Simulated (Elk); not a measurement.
W: equation of state with LDA

W:

```
CELL_PARAMETERS angstrom
0.00000 2.03000 2.03000
2.03000 0.00000 2.03000
2.03000 2.03000 0.00000
ATOMIC_POSITIONS crystal
W 0.00000 0.00000 0.00000
```

This isn't the form of W at room conditions, which is bcc.

```
Program             : Elk 11.2.3 (patched build)
Task                : equation of state
Functional          : LDA
Potentials or basis : APW+lo converged
rgkmax              : 10
k mesh              : 11 × 11 × 11
Occupations         : fermi-dirac, width 0.05 eV
Spin                : no spin polarisation
Muffin-tin radii    : W 2.54 bohr
gmaxvr              : 20
lmaxapw             : 10
lmaxo               : 8
nrmtscf             : 1.5
nxlo                : 2
lorbcnd             : yes
nempty              : 8
epspot              : 1e-06
epsengy             : 1e-05
maxscl              : 120
tforce              : yes
```

```json
{"Equilibrium volume": "15.72 Å³/atom (rough: see the caveat)", "Bulk modulus": "322 GPa (rough)"}
```

Energy against volume, from the lowest point:
| volume (Å³/atom) | energy (meV/atom) |
| --- | --- |
| 15.727 | 0.00 |
| 16.062 | 7.19 |
| 16.396 | 27.05 |
| 16.731 | 58.37 |
| 17.065 | 100.05 |
| 17.400 | 150.78 |
| 17.735 | 209.69 |

All runs of the series together: 2.1 min on 2 threads of Arm Neoverse V2, with other jobs on the host.

Caveat: the minimum lies near or beyond the end of the volumes run. Spin-orbit coupling is left out, which matters for the levels of W.
